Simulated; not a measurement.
A 7-atom cell of Hf₃N₄ (R-3m) from a materials database at its r2SCAN geometry, run in a PAW code at 3 levels of theory. No spin polarisation and no zero-point or thermal motion.

The r2SCAN input:
```yaml
crystal:
  lattice:
    - [1.6973623794, 0.9799726265, 8.4132774802]
    - [-1.6973623794, 0.9799726265, 8.4132774802]
    - [0.0, -1.9599452535, 8.4132774802]
  atoms:
    - { symbol: Hf, position: [0.2218708828, 0.2218708828, 0.2218708828] }
    - { symbol: Hf, position: [0.7781291172, 0.7781291172, 0.7781291172] }
    - { symbol: Hf, position: [0.0, 0.0, 0.0] }
    - { symbol: "N", position: [0.6218828385, 0.6218828385, 0.6218828385] }
    - { symbol: "N", position: [0.8677702242, 0.8677702242, 0.8677702242] }
    - { symbol: "N", position: [0.1322297758, 0.1322297758, 0.1322297758] }
    - { symbol: "N", position: [0.3781171615, 0.3781171615, 0.3781171615] }
kpoints:
  mp_grid: { grid: [8, 8, 8] }
  band_path:
    path:
      - [0.0, 0.0, 0.0]
      - [0.5, 0.5, 0.5]
      - [0.8242883826, 0.1757116174, 0.5]
      - [0.5, -0.1757116174, 0.1757116174]
      - [0.5, 0.0, 0.0]
      - [0.3378558087, -0.3378558087, 0.0]
      - [0.6621441913, 0.0, 0.3378558087]
      - [0.5, 0.0, 0.5]
      - [0.0, 0.5, 0.5]
    npoints: 1
hamiltonian:
  xc: r2scan
scf:
  occupations: { method: fixed }
  n_extra_bands: 5
output:
  forces: true
  stress: true
  eigenvalues: true
```

Main results, then, where recorded, the levels near the gap in eV from the Fermi energy (columns number the bands from 0), one row a point of the path (Γ, T, H₂, H₀, L, S₀, S₂, F, F):
```
Crystal: 7 atoms, lattice volume = 83.966 Å³
Symmetry: 12 space group operations
Space group: R-3m (ITA 166)
```
```
Basis set: ecut = 500 eV, 2125 PW (Γ), FFT grids on a1−a3, a2−a3, a3
Bands: 54, of which v1, the nominal top of the filled ones, is band 49 counted from 1 (48 counted from 0)
k-points: 65 of 512
Free energy (F): -48751.001604 eV
Fermi energy:    18.852769 eV
--- Forces (eV/Å), atoms counted from 1 ---
  atom   1  Hf      0.00000      0.00000      0.00147
  atom   2  Hf      0.00000      0.00000    -0.00147
  atom   3  Hf      0.00000      0.00000      0.00000
  atom   4  N       0.00000      0.00000    -0.00063
  atom   5  N       0.00000      0.00000    -0.00175
  atom   6  N       0.00000      0.00000      0.00175
  atom   7  N       0.00000      0.00000      0.00063
--- Stress (GPa, compression-positive) ---
        0.006656       0.000000       0.000000
        0.000000       0.006656       0.000000
        0.000000       0.000000       0.002876
  P = ⅓ Tr σ = 0.0054 GPa (0.054 kbar)
```
```tsv
band_44	band_45	band_46	band_47	band_48	band_49	band_50	band_51
-3.806	-2.995	-1.265	-1.265	0.000	1.918	1.918	2.155
-3.592	-1.745	-1.228	-1.228	-0.884	2.166	2.166	2.489
-3.134	-2.903	-2.213	-1.786	-1.384	2.129	2.578	2.877
-3.134	-2.903	-2.213	-1.786	-1.384	2.129	2.578	2.877
-2.592	-2.519	-2.180	-1.570	-1.241	1.768	3.772	3.884
-3.224	-2.848	-2.248	-1.753	-1.384	2.116	2.631	2.808
-3.224	-2.848	-2.248	-1.753	-1.384	2.116	2.631	2.808
-3.552	-2.404	-1.621	-1.600	-1.157	1.451	4.150	4.210
-3.552	-2.404	-1.621	-1.600	-1.157	1.451	4.150	4.210
```

With r2SCAN the valence top lies at Γ and the conduction bottom at F, 1.45 eV higher; the smallest vertical gap, at Γ, is 1.92 eV.

Q: Another run on the same cell gave
```
Basis set: ecut = 420 eV, 1667 PW (Γ), FFT grids on a1−a3, a2−a3, a3
Bands: 54, of which v1, the nominal top of the filled ones, is band 49 counted from 1 (48 counted from 0)
k-points: 32 of 216
hybrid outer 1: dexx = +5.523e-2 eV, tail = 2.76e-3 eV
hybrid outer 2: dexx = +5.980e-6 eV, tail = 4.11e-7 eV, Δε = 1.18e-2 eV, ΔF = 1.83e-2 eV/Å
hybrid outer 3: dexx = +8.145e-9 eV, tail = 5.10e-9 eV, Δε = 1.26e-4 eV, ΔF = 2.62e-5 eV/Å
Free energy (F): -48711.680945 eV
Fermi energy:    18.485539 eV
--- Forces (eV/Å), atoms counted from 1 ---
  atom   1  Hf      0.00000      0.00000    -0.09403
  atom   2  Hf      0.00000      0.00000      0.09403
  atom   3  Hf      0.00000      0.00000      0.00000
  atom   4  N       0.00000      0.00000      0.03224
  atom   5  N       0.00000      0.00000      0.01522
  atom   6  N       0.00000      0.00000    -0.01522
  atom   7  N       0.00000      0.00000    -0.03224
--- Stress (GPa, compression-positive) ---
       -0.156883       0.000000       0.000000
        0.000000      -0.156883       0.000000
        0.000000       0.000000      -0.468341
  P = ⅓ Tr σ = -0.2607 GPa (-2.607 kbar)
```
```tsv
band_44	band_45	band_46	band_47	band_48	band_49	band_50	band_51
-4.061	-3.263	-1.343	-1.343	0.000	2.578	2.578	2.711
-3.830	-1.928	-1.310	-1.310	-0.919	2.852	2.852	3.127
-3.374	-3.130	-2.363	-1.911	-1.519	2.777	3.271	3.588
-3.374	-3.130	-2.363	-1.911	-1.519	2.777	3.271	3.588
-2.784	-2.718	-2.374	-1.696	-1.345	2.358	4.451	4.675
-3.465	-3.070	-2.401	-1.876	-1.519	2.764	3.337	3.504
-3.465	-3.070	-2.401	-1.876	-1.519	2.764	3.337	3.504
-3.854	-2.599	-1.763	-1.721	-1.230	1.999	4.884	5.067
-3.854	-2.599	-1.763	-1.721	-1.230	1.999	4.884	5.067
```
Which level of theory and mesh gave it?

A: It is HSE06, judged by the exchange loop and the size of the gap (a near hybrid could fit too), on 6×6×6; the blocks that differ from the first input, but for the band path:
```yaml
kpoints:
  mp_grid: { grid: [6, 6, 6] }
hamiltonian:
  xc: hse06
```
The HSE06 gap is indirect, 2.00 eV (Γ to F), below the direct gap of 2.58 eV at Γ. The mean stress, -0.3 GPa, is small, and the program warns that its thresholds are loose for a hybrid's stress.

PBE0. Against the first input these blocks differ (the band path and keys that only write files left aside):
```yaml
kpoints:
  mp_grid: { grid: [6, 6, 6] }
hamiltonian:
  xc: pbe0
```

```
Basis set: ecut = 420 eV, 1667 PW (Γ), FFT grids on a1−a2, a2, −a2+a3
Bands: 54, of which v1, the nominal top of the filled ones, is band 49 counted from 1 (48 counted from 0)
k-points: 32 of 216
hybrid outer 1: dexx = +7.305e-2 eV, tail = 3.01e-3 eV
hybrid outer 2: dexx = +9.191e-6 eV, tail = 8.65e-7 eV, Δε = 1.06e-2 eV, ΔF = 2.16e-2 eV/Å
hybrid outer 3: dexx = +9.664e-9 eV, tail = 5.71e-9 eV, Δε = 1.47e-4 eV, ΔF = 1.24e-4 eV/Å
Free energy (F): -48704.995770 eV
Fermi energy:    18.147392 eV
--- Forces (eV/Å), atoms counted from 1 ---
  atom   1  Hf      0.00000      0.00000    -0.10102
  atom   2  Hf      0.00000      0.00000      0.10102
  atom   3  Hf      0.00000      0.00000      0.00000
  atom   4  N       0.00000      0.00000      0.03488
  atom   5  N       0.00000      0.00000      0.02064
  atom   6  N       0.00000      0.00000    -0.02064
  atom   7  N       0.00000      0.00000    -0.03488
--- Stress (GPa, compression-positive) ---
       -0.049599       0.000000       0.000000
        0.000000      -0.049599       0.000000
        0.000000       0.000000      -0.317599
  P = ⅓ Tr σ = -0.1389 GPa (-1.389 kbar)
```
```tsv
band_44	band_45	band_46	band_47	band_48	band_49	band_50	band_51
-4.115	-3.313	-1.349	-1.349	0.000	3.271	3.271	3.396
-3.880	-1.964	-1.315	-1.315	-0.937	3.551	3.551	3.827
-3.419	-3.166	-2.397	-1.942	-1.559	3.483	3.979	4.299
-3.419	-3.166	-2.397	-1.942	-1.559	3.483	3.979	4.299
-2.816	-2.760	-2.409	-1.727	-1.372	3.057	5.170	5.396
-3.510	-3.106	-2.436	-1.906	-1.559	3.469	4.047	4.213
-3.510	-3.106	-2.436	-1.906	-1.559	3.469	4.047	4.213
-3.909	-2.626	-1.786	-1.754	-1.257	2.691	5.606	5.794
-3.909	-2.626	-1.786	-1.754	-1.257	2.691	5.606	5.794
```

With PBE0 the valence top lies at Γ and the conduction bottom at F, 2.69 eV higher; the smallest vertical gap, at Γ, is 3.27 eV. The mean stress, -0.1 GPa, is small, and the program warns that its thresholds are loose for a hybrid's stress.

The hybrids run on coarser meshes, which limits their stresses and small splittings of levels.

Totals of different functionals can't be compared.

Spin-orbit coupling is left out, which matters wherever the heavy atoms make up the band edges.

Wall times with 7 atoms in the input: PBE band structure, 14 s; r2SCAN single point, 18 s; PBE relaxation, 79 s; r2SCAN relaxation, 85 s; PBE0 single point, 9.5 min; HSE06 single point, 10 min. They ran on 4 threads of AMD EPYC (Zen 3). Launch command: `dft run input.yaml --threads 4 --pin off --max-ram 5529MiB --backend cpu --events-out ev --progress --plain --runs-dir out`. This isn't a like-for-like benchmark. The hosts were shared, so the times are rough. The program was a development build.
